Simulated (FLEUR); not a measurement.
# TePd (P6_3/mmc) in FLEUR: a series of runs

Runs on TePd. Level: r2SCAN. Tasks: band structure, equation of state.

Everything below comes from runs of FLEUR MaX-R8.1 (later development tree). Logs are shortened: lines on timing, memory, paths and dates and some standing lists are left out, and cuts for length are marked.

### Step 1. The structure

It takes space group P6_3/mmc (No. 194, hexagonal). The conventional cell has a = 4.152 Å, b = 4.152 Å, c = 5.672 Å, α = 90.00°, β = 90.00°, γ = 120.00°. Te (site symmetry -6m2) is surrounded by 6 Pd at 2.79 Å. Pd (site symmetry -3m) is surrounded by 6 Te at 2.79 Å and 2 Pd at 2.84 Å.

### Step 2. Band structure, r2SCAN

Contents of inp.xml:

```xml
<?xml version="1.0" encoding="UTF-8" standalone="no"?>
<fleurInput fleurInputVersion="0.39">
   <comment>
      TePd                                                                                                
   </comment>
   <calculationSetup>
      <cutoffs Kmax="4.24" Gmax="13.2" GmaxXC="13.2" numbands="0"/>
      <scfLoop itmax="80" minDistance="0.0001" maxIterBroyd="30" imix="Anderson" alpha="0.05" precondParam="0.0" spinf="2.0" sdNocoIR="T"/>
      <coreElectrons ctail="F" frcor="F" kcrel="0" coretail_lmax="0"/>
      <xcFunctional name="LibXC" relativisticCorrections="F">
         <LibXCName exchange="mgga_x_r2scan" correlation="mgga_c_r2scan"/>
         <AuxGGA exchange="117" correlation="130"/>
      </xcFunctional>
      <magnetism jspins="1"/>
      <soc l_soc="F" theta="0.0" phi="0.0" spav="F"/>
      <expertModes spex="0" secvar="F"/>
      <geometryOptimization l_f="F" forcealpha="1.0" forcemix="BFGS" epsdisp="0.00001" epsforce="0.00001"/>
      <ldaU l_linMix="F" mixParam="0.05" spinf="1.0"/>
   </calculationSetup>
   <cell>
      <bzIntegration valenceElectrons="80.0" mode="hist" fermiSmearingEnergy="0.00183747">
         <kPointListSelection listName="default-1"/>
         <!-- k-points included here -->
[... 40 lines left out ...]
         <energyParameters s="5" p="5" d="4" f="4"/>
         <lo type="SCLO" l="0" n="4" eDeriv="0"/>
         <lo type="SCLO" l="1" n="4" eDeriv="0"/>
         <lo type="SCLO" l="1" n="4" eDeriv="1"/>
         <lo type="SCLO" l="2" n="4" eDeriv="2"/>
         <lo type="SCLO" l="3" n="4" eDeriv="2"/>
      </species>
   </atomSpecies>
   <atomGroups>
      <atomGroup species="Tellurium (Te)">
         <relPos label="                   1">-1.000/3.000 1.000/3.000 -1.000/4.000</relPos>
         <relPos label="                   2">1.000/3.000 -1.000/3.000 1.000/4.000</relPos>
         <force calculate="T" relaxXYZ="TTT"/>
      </atomGroup>
      <atomGroup species="Palladium (Pd)">
         <relPos label="                   3">.0000000000 .0000000000 1.000/2.000</relPos>
         <relPos label="                   4">.0000000000 .0000000000 .0000000000</relPos>
         <force calculate="T" relaxXYZ="TTT"/>
      </atomGroup>
   </atomGroups>
   <output dos="F" band="F" slice="F">
      <checks vchk="F" cdinf="F"/>
      <bandDOS minEnergy="-.5*Htr" maxEnergy="0.5*Htr" sigma="0.015" storeEVData="T"/>
      <vacuumDOS vacdos="F" integ="F" star="F" nstars="0" locx1="0.0" locy1="0.0" locx2="0.0" locy2="0.0" nstm="0" tworkf="0.0"/>
      <unfoldingBand unfoldBand="F" supercellX="1" supercellY="1" supercellZ="1"/>
      <plotting iplot="0" polar="F">
         <plot TwoD="T" vec1="  1.0  0.0  0.0" vec2="  0.0  1.0  0.0" vec3="  0.0  0.0  1.0" zero="  0.0  0.0  0.0" file="plot"/>
      </plotting>
      <chargeDensitySlicing numkpt="0" minEigenval="0.0" maxEigenval="0.0" nnne="0" pallst="F"/>
      <specialOutput eonly="F"/>
      <moessbauerParams electricFieldGradient="T" isomerShift="T" coreHyperfine="T" valenceHyperfine="T"/>
      <magneticCircularDichroism mcd="F" energyLo="-10.0" energyUp="0.0"/>
   </output>
  <!-- We include the file relax.xml here to enable relaxations (see documentation) -->
  <xi:include xmlns:xi="http://www.w3.org/2001/XInclude" href="relax.xml"> <xi:fallback/> </xi:include>
</fleurInput>
```

Contents of crystal.txt:

```
TePd
&input cartesian=F /
4.1521000000  0.0000000000  0.0000000000
-2.0760500000  3.5958240791  0.0000000000
0.0000000000  0.0000000000  5.6719000000
1.8897261246
1.0 1.0 1.0

4
52 0.6666666666  0.3333333332  0.7500000000
52 0.3333333332  0.6666666666  0.2500000000
46 -0.0000000001  -0.0000000001  0.5000000000
46 -0.0000000001  -0.0000000001  0.0000000000

&kpt div1=7 div2=7 div3=5 gamma=T /
```

Contents of inp.xml (bands):

```
<?xml version="1.0" encoding="UTF-8" standalone="no"?>
<fleurInput fleurInputVersion="0.39">
   <comment>
      TePd                                                                                                
   </comment>
   <calculationSetup>
      <cutoffs Kmax="4.24" Gmax="13.2" GmaxXC="13.2" numbands="0"/>
      <scfLoop itmax="80" minDistance="0.0001" maxIterBroyd="30" imix="Anderson" alpha="0.05" precondParam="0.0" spinf="2.0" sdNocoIR="T"/>
      <coreElectrons ctail="F" frcor="F" kcrel="0" coretail_lmax="0"/>
      <xcFunctional name="LibXC" relativisticCorrections="F">
         <LibXCName exchange="mgga_x_r2scan" correlation="mgga_c_r2scan"/>
         <AuxGGA exchange="117" correlation="130"/>
      </xcFunctional>
      <magnetism jspins="1"/>
      <soc l_soc="F" theta="0.0" phi="0.0" spav="F"/>
      <expertModes spex="0" secvar="F"/>
      <geometryOptimization l_f="F" forcealpha="1.0" forcemix="BFGS" epsdisp="0.00001" epsforce="0.00001"/>
      <ldaU l_linMix="F" mixParam="0.05" spinf="1.0"/>
   </calculationSetup>
   <cell>
      <bzIntegration valenceElectrons="80.0" mode="hist" fermiSmearingEnergy="0.00183747">
         <kPointListSelection listName="path-1"/>
         <!-- k-points included here -->
[... 41 lines left out ...]
         <lo type="SCLO" l="0" n="4" eDeriv="0"/>
         <lo type="SCLO" l="1" n="4" eDeriv="0"/>
         <lo type="SCLO" l="1" n="4" eDeriv="1"/>
         <lo type="SCLO" l="2" n="4" eDeriv="2"/>
         <lo type="SCLO" l="3" n="4" eDeriv="2"/>
      </species>
   </atomSpecies>
   <atomGroups>
      <atomGroup species="Tellurium (Te)">
         <relPos label="                   1">-1.000/3.000 1.000/3.000 -1.000/4.000</relPos>
         <relPos label="                   2">1.000/3.000 -1.000/3.000 1.000/4.000</relPos>
         <force calculate="T" relaxXYZ="TTT"/>
      </atomGroup>
      <atomGroup species="Palladium (Pd)">
         <relPos label="                   3">.0000000000 .0000000000 1.000/2.000</relPos>
         <relPos label="                   4">.0000000000 .0000000000 .0000000000</relPos>
         <force calculate="T" relaxXYZ="TTT"/>
      </atomGroup>
   </atomGroups>
   <output dos="F" band="T" slice="F">
      <checks vchk="F" cdinf="F"/>
      <bandDOS minEnergy="-.5*Htr" maxEnergy="0.5*Htr" sigma="0.015" storeEVData="T"/>
      <vacuumDOS vacdos="F" integ="F" star="F" nstars="0" locx1="0.0" locy1="0.0" locx2="0.0" locy2="0.0" nstm="0" tworkf="0.0"/>
      <unfoldingBand unfoldBand="F" supercellX="1" supercellY="1" supercellZ="1"/>
      <plotting iplot="0" polar="F">
         <plot TwoD="T" vec1="  1.0  0.0  0.0" vec2="  0.0  1.0  0.0" vec3="  0.0  0.0  1.0" zero="  0.0  0.0  0.0" file="plot"/>
      </plotting>
      <chargeDensitySlicing numkpt="0" minEigenval="0.0" maxEigenval="0.0" nnne="0" pallst="F"/>
      <specialOutput eonly="F"/>
      <moessbauerParams electricFieldGradient="T" isomerShift="T" coreHyperfine="T" valenceHyperfine="T"/>
      <magneticCircularDichroism mcd="F" energyLo="-10.0" energyUp="0.0"/>
   </output>
  <!-- We include the file relax.xml here to enable relaxations (see documentation) -->
  <xi:include xmlns:xi="http://www.w3.org/2001/XInclude" href="relax.xml"> <xi:fallback/> </xi:include>
</fleurInput>
```

Potentials or basis: all-electron, FLAPW.

Started as:

```
$ inpgen -f crystal.txt -profile fastHighL
$ # inp.xml edited to the form shown
$ fleur_MPI
$ fleur_MPI   # second run, on inp.xml (bands)
```

Standard output:

```text
Welcome to FLEUR        (www.flapw.de)
      MaX-Release 8.1          (www.max-centre.eu)
 func_ids         498         497         498         497
 MetaGGA potential functional detected - V_tau will be computed
 Auxiliary Potential for radial basis: exchange=         117  correlation=         130
The functional 'Re-regularized SCAN exchange by Furness et al' is an exchange functional, it belongs to the 'MGGA' family and is defined in the reference(s):
[1] J. W. Furness, A. D. Kaplan, J. Ning, J. P. Perdew, and J. Sun.,  J. Phys. Chem. Lett. 11, 8208-8215 (2020)
[2] J. W. Furness, A. D. Kaplan, J. Ning, J. P. Perdew, and J. Sun.,  J. Phys. Chem. Lett. 11, 9248-9248 (2020)
The functional 'Re-regularized SCAN correlation by Furness et al' is a correlation functional, it belongs to the 'MGGA' family and is defined in the reference(s):
[1] J. W. Furness, A. D. Kaplan, J. Ning, J. P. Perdew, and J. Sun.,  J. Phys. Chem. Lett. 11, 8208-8215 (2020)
[2] J. W. Furness, A. D. Kaplan, J. Ning, J. P. Perdew, and J. Sun.,  J. Phys. Chem. Lett. 11, 9248-9248 (2020)
 Using same functional for VXC and EXC

 ========== k-point set info ==========
 Selected k-point list: default-1
 k-point list type: mesh
 7 x 7 x 5
 Number of k points: 24

 ------------Calculation Setup---------------------------
 Number of MPI-tasks      :            1
 Number of PE/node        :            1
 Number of OMP-threads    :            1
 Most efficient MPI parallelization for:
           1           2           3           4           6           8          12          24
 Additional eigenvalue parallelization possible
 Number of basis functions:          912
 Approximate size of matrices (H+S) per k-point:         0.012 GB
 --------------------------------------------------------
The functional 'Hammer, Hansen, and Norskov' is an exchange functional, it belongs to the 'GGA' family and is defined in the reference(s):
[... 6 lines left out ...]
 Reset of history
 Reset of history
 Iteration:     1   Distance:      28.43728097 me/bohr^3
The functional 'Hammer, Hansen, and Norskov' is an exchange functional, it belongs to the 'GGA' family and is defined in the reference(s):
[1] B. Hammer, L. B. Hansen, and J. K. Nørskov.,  Phys. Rev. B 59, 7413 (1999)
The functional 'Perdew, Burke & Ernzerhof' is a correlation functional, it belongs to the 'GGA' family and is defined in the reference(s):
[1] J. P. Perdew, K. Burke, and M. Ernzerhof.,  Phys. Rev. Lett. 77, 3865 (1996)
[2] J. P. Perdew, K. Burke, and M. Ernzerhof.,  Phys. Rev. Lett. 78, 1396 (1997)
 Using same functional for VXC and EXC
 Iteration:     2   Distance:      26.78229251 me/bohr^3
The functional 'Hammer, Hansen, and Norskov' is an exchange functional, it belongs to the 'GGA' family and is defined in the reference(s):
[1] B. Hammer, L. B. Hansen, and J. K. Nørskov.,  Phys. Rev. B 59, 7413 (1999)
The functional 'Perdew, Burke & Ernzerhof' is a correlation functional, it belongs to the 'GGA' family and is defined in the reference(s):
[1] J. P. Perdew, K. Burke, and M. Ernzerhof.,  Phys. Rev. Lett. 77, 3865 (1996)
[2] J. P. Perdew, K. Burke, and M. Ernzerhof.,  Phys. Rev. Lett. 78, 1396 (1997)
 Using same functional for VXC and EXC
 Iteration:     3   Distance:      25.43546768 me/bohr^3
The functional 'Hammer, Hansen, and Norskov' is an exchange functional, it belongs to the 'GGA' family and is defined in the reference(s):
[1] B. Hammer, L. B. Hansen, and J. K. Nørskov.,  Phys. Rev. B 59, 7413 (1999)
The functional 'Perdew, Burke & Ernzerhof' is a correlation functional, it belongs to the 'GGA' family and is defined in the reference(s):
[1] J. P. Perdew, K. Burke, and M. Ernzerhof.,  Phys. Rev. Lett. 77, 3865 (1996)
[2] J. P. Perdew, K. Burke, and M. Ernzerhof.,  Phys. Rev. Lett. 78, 1396 (1997)
 Using same functional for VXC and EXC
 Iteration:     4   Distance:       2.72435929 me/bohr^3
The functional 'Hammer, Hansen, and Norskov' is an exchange functional, it belongs to the 'GGA' family and is defined in the reference(s):
[1] B. Hammer, L. B. Hansen, and J. K. Nørskov.,  Phys. Rev. B 59, 7413 (1999)
The functional 'Perdew, Burke & Ernzerhof' is a correlation functional, it belongs to the 'GGA' family and is defined in the reference(s):
[1] J. P. Perdew, K. Burke, and M. Ernzerhof.,  Phys. Rev. Lett. 77, 3865 (1996)
[2] J. P. Perdew, K. Burke, and M. Ernzerhof.,  Phys. Rev. Lett. 78, 1396 (1997)
 Using same functional for VXC and EXC
 Iteration:     5   Distance:       1.31288800 me/bohr^3
The functional 'Hammer, Hansen, and Norskov' is an exchange functional, it belongs to the 'GGA' family and is defined in the reference(s):
[1] B. Hammer, L. B. Hansen, and J. K. Nørskov.,  Phys. Rev. B 59, 7413 (1999)
The functional 'Perdew, Burke & Ernzerhof' is a correlation functional, it belongs to the 'GGA' family and is defined in the reference(s):
[1] J. P. Perdew, K. Burke, and M. Ernzerhof.,  Phys. Rev. Lett. 77, 3865 (1996)
[2] J. P. Perdew, K. Burke, and M. Ernzerhof.,  Phys. Rev. Lett. 78, 1396 (1997)
 Using same functional for VXC and EXC
 Iteration:     6   Distance:       1.04297545 me/bohr^3
The functional 'Hammer, Hansen, and Norskov' is an exchange functional, it belongs to the 'GGA' family and is defined in the reference(s):
[1] B. Hammer, L. B. Hansen, and J. K. Nørskov.,  Phys. Rev. B 59, 7413 (1999)
The functional 'Perdew, Burke & Ernzerhof' is a correlation functional, it belongs to the 'GGA' family and is defined in the reference(s):
[1] J. P. Perdew, K. Burke, and M. Ernzerhof.,  Phys. Rev. Lett. 77, 3865 (1996)
[2] J. P. Perdew, K. Burke, and M. Ernzerhof.,  Phys. Rev. Lett. 78, 1396 (1997)
 Using same functional for VXC and EXC
[... 26 lines left out ...]
[2] J. P. Perdew, K. Burke, and M. Ernzerhof.,  Phys. Rev. Lett. 78, 1396 (1997)
 Using same functional for VXC and EXC
 Iteration:    11   Distance:       0.01249001 me/bohr^3
The functional 'Hammer, Hansen, and Norskov' is an exchange functional, it belongs to the 'GGA' family and is defined in the reference(s):
[1] B. Hammer, L. B. Hansen, and J. K. Nørskov.,  Phys. Rev. B 59, 7413 (1999)
The functional 'Perdew, Burke & Ernzerhof' is a correlation functional, it belongs to the 'GGA' family and is defined in the reference(s):
[1] J. P. Perdew, K. Burke, and M. Ernzerhof.,  Phys. Rev. Lett. 77, 3865 (1996)
[2] J. P. Perdew, K. Burke, and M. Ernzerhof.,  Phys. Rev. Lett. 78, 1396 (1997)
 Using same functional for VXC and EXC
 Iteration:    12   Distance:       0.00135126 me/bohr^3
The functional 'Hammer, Hansen, and Norskov' is an exchange functional, it belongs to the 'GGA' family and is defined in the reference(s):
[1] B. Hammer, L. B. Hansen, and J. K. Nørskov.,  Phys. Rev. B 59, 7413 (1999)
The functional 'Perdew, Burke & Ernzerhof' is a correlation functional, it belongs to the 'GGA' family and is defined in the reference(s):
[1] J. P. Perdew, K. Burke, and M. Ernzerhof.,  Phys. Rev. Lett. 77, 3865 (1996)
[2] J. P. Perdew, K. Burke, and M. Ernzerhof.,  Phys. Rev. Lett. 78, 1396 (1997)
 Using same functional for VXC and EXC
 Iteration:    13   Distance:       0.00119063 me/bohr^3
The functional 'Hammer, Hansen, and Norskov' is an exchange functional, it belongs to the 'GGA' family and is defined in the reference(s):
[1] B. Hammer, L. B. Hansen, and J. K. Nørskov.,  Phys. Rev. B 59, 7413 (1999)
The functional 'Perdew, Burke & Ernzerhof' is a correlation functional, it belongs to the 'GGA' family and is defined in the reference(s):
[1] J. P. Perdew, K. Burke, and M. Ernzerhof.,  Phys. Rev. Lett. 77, 3865 (1996)
[2] J. P. Perdew, K. Burke, and M. Ernzerhof.,  Phys. Rev. Lett. 78, 1396 (1997)
 Using same functional for VXC and EXC
 Iteration:    14   Distance:       0.00017447 me/bohr^3
The functional 'Hammer, Hansen, and Norskov' is an exchange functional, it belongs to the 'GGA' family and is defined in the reference(s):
[1] B. Hammer, L. B. Hansen, and J. K. Nørskov.,  Phys. Rev. B 59, 7413 (1999)
The functional 'Perdew, Burke & Ernzerhof' is a correlation functional, it belongs to the 'GGA' family and is defined in the reference(s):
[1] J. P. Perdew, K. Burke, and M. Ernzerhof.,  Phys. Rev. Lett. 77, 3865 (1996)
[2] J. P. Perdew, K. Burke, and M. Ernzerhof.,  Phys. Rev. Lett. 78, 1396 (1997)
 Using same functional for VXC and EXC
 Iteration:    15   Distance:       0.00003023 me/bohr^3

 ********************************************************************
 Run finished successfully
 Stop message:
   all done
 ********************************************************************
```

Run time: 3.7 min. Hardware: 1 thread of AMD EPYC 7R43 (Zen 3), shared host; peak memory 0.11 GiB.

Results:

- Free energy: -644587.7326 eV
- Band gap along the path: none (metal or under the smearing width)
- Valence electrons inside the program's atomic spheres: Te 19.01; Pd 16.88 (radii Te 2.31, Pd 2.48 bohr)

Levels at the corners of the path, in eV from the Fermi level:
```csv
point,band 36,band 37,band 38,band 39,band 40,band 41,band 42,band 43,band 44,band 45
Γ,-2.38,-1.26,-1.26,-0.45,0.39,1.77,1.77,2.69,3.91,5.54
M,-3.02,-2.55,-2.38,-2.37,-1.62,0.79,2.24,4.14,4.39,5.24
K,-2.46,-2.46,-2.37,-1.25,-1.25,-0.48,-0.48,3.17,6.28,7.66
Γ,-2.38,-1.26,-1.26,-0.45,0.39,1.77,1.77,2.69,3.91,5.54
A,-3.34,-1.92,-1.92,0.79,0.79,0.79,0.79,4.85,4.85,6.21
L,-3.04,-2.85,-2.85,-0.53,-0.53,0.46,0.46,3.64,3.64,6.87
H,-3.21,-2.46,-2.46,-2.18,-2.18,2.09,2.09,5.77,5.77,5.95
A,-3.34,-1.92,-1.92,0.79,0.79,0.79,0.79,4.85,4.85,6.21
L,-3.04,-2.85,-2.85,-0.53,-0.53,0.46,0.46,3.64,3.64,6.87
M,-3.02,-2.55,-2.38,-2.37,-1.62,0.79,2.24,4.14,4.39,5.24
K,-2.46,-2.46,-2.37,-1.25,-1.25,-0.48,-0.48,3.17,6.28,7.66
H,-3.21,-2.46,-2.46,-2.18,-2.18,2.09,2.09,5.77,5.77,5.95
```

Core levels (eV from the Fermi level):
```
atom                                                                                                                                           levels
1 Te  1s1/2 -31605.3, 2s1/2 -4841.9, 2p1/2 -4535.6, 2p3/2 -4261.2, 3s1/2 -960.5, 3p1/2 -834.7, 3p3/2 -783.5, 4s1/2 -160.2, 3d3/2 -561.9, 3d5/2 -551.2
2 Te  1s1/2 -31605.3, 2s1/2 -4841.9, 2p1/2 -4535.6, 2p3/2 -4261.2, 3s1/2 -960.5, 3p1/2 -834.7, 3p3/2 -783.5, 4s1/2 -160.2, 3d3/2 -561.9, 3d5/2 -551.2
3 Pd                1s1/2 -24153.7, 2s1/2 -3525.1, 2p1/2 -3269.2, 2p3/2 -3109.8, 3s1/2 -635.1, 3p1/2 -534.1, 3p3/2 -506.3, 3d3/2 -327.9, 3d5/2 -322.3
4 Pd                1s1/2 -24153.7, 2s1/2 -3525.1, 2p1/2 -3269.2, 2p3/2 -3109.8, 3s1/2 -635.1, 3p1/2 -534.1, 3p3/2 -506.3, 3d3/2 -327.9, 3d5/2 -322.3
```

Caveat: the meta-GGA is that of a development version, with a GGA for the radial functions and cores and without core tails; spin-orbit coupling is left out, which moves the levels of the heavy elements.

### Step 3. Equation of state, r2SCAN, 19.90 Å³/atom (volume scaled by 0.94)

Changes to inp.xml since step 2:

```diff
@@ -6,3 +6,3 @@
    <calculationSetup>
-      <cutoffs Kmax="4.24" Gmax="13.2" GmaxXC="13.2" numbands="0"/>
+      <cutoffs Kmax="4.38" Gmax="13.6" GmaxXC="13.6" numbands="0"/>
       <scfLoop itmax="80" minDistance="0.0001" maxIterBroyd="30" imix="Anderson" alpha="0.05" precondParam="0.0" spinf="2.0" sdNocoIR="T"/>
@@ -27,3 +27,3 @@
       <xi:include xmlns:xi="http://www.w3.org/2001/XInclude" href="sym.xml"> </xi:include>
-      <bulkLattice scale="1.0">
+      <bulkLattice scale="0.9795861087">
          <bravaisMatrix>
@@ -37,3 +37,3 @@
       <species name="Tellurium (Te)" element="Te" atomicNumber="52">
-         <mtSphere radius="2.31" gridPoints="763" logIncrement="0.017"/>
+         <mtSphere radius="2.24" gridPoints="763" logIncrement="0.017"/>
          <atomicCutoffs lmax="9" lnonsphr="9"/>
@@ -54,3 +54,3 @@
       <species name="Palladium (Pd)" element="Pd" atomicNumber="46">
-         <mtSphere radius="2.48" gridPoints="819" logIncrement="0.016"/>
+         <mtSphere radius="2.41" gridPoints="819" logIncrement="0.016"/>
          <atomicCutoffs lmax="10" lnonsphr="10"/>
```

Potentials or basis: all-electron, FLAPW.

Started as:

```
$ inpgen -f crystal.txt -profile fastHighL
$ # inp.xml edited to the form shown
$ fleur_MPI
```

Wall time 3.4 min (1 thread of AMD EPYC 7R43 (Zen 3), shared host); peak memory 0.1 GiB.

The run converged. Its results:

* Free energy: -644587.5085 eV
* Band gap on the k mesh: none (metal or under the smearing width)
* Valence electrons inside the program's atomic spheres: Te 18.81; Pd 16.76 (radii Te 2.24, Pd 2.41 bohr)

Caveat: the meta-GGA is that of a development version, with a GGA for the radial functions and cores and without core tails.

### Step 4. Equation of state, r2SCAN, 20.32 Å³/atom (volume scaled by 0.96)

Changes to inp.xml since step 3:

```diff
@@ -27,3 +27,3 @@
       <xi:include xmlns:xi="http://www.w3.org/2001/XInclude" href="sym.xml"> </xi:include>
-      <bulkLattice scale="0.9795861087">
+      <bulkLattice scale="0.9864848297">
          <bravaisMatrix>
```

Started as:

```
$ inpgen -f crystal.txt -profile fastHighL
$ # inp.xml edited to the form shown
$ fleur_MPI
```

Run time: 3.2 min. Hardware: 1 thread of AMD EPYC 7R43 (Zen 3), shared host; peak memory 0.11 GiB.

The run converged. Its results:

| Property | Result |
| --- | --- |
| Free energy | -644587.6148 eV |
| Band gap on the k mesh | none (metal or under the smearing width) |
| Valence electrons inside the program's atomic spheres | Te 18.79; Pd 16.73 (radii Te 2.24, Pd 2.41 bohr) |

Caveat: the meta-GGA is that of a development version, with a GGA for the radial functions and cores and without core tails.

(Part 1 of 2 ends here.)
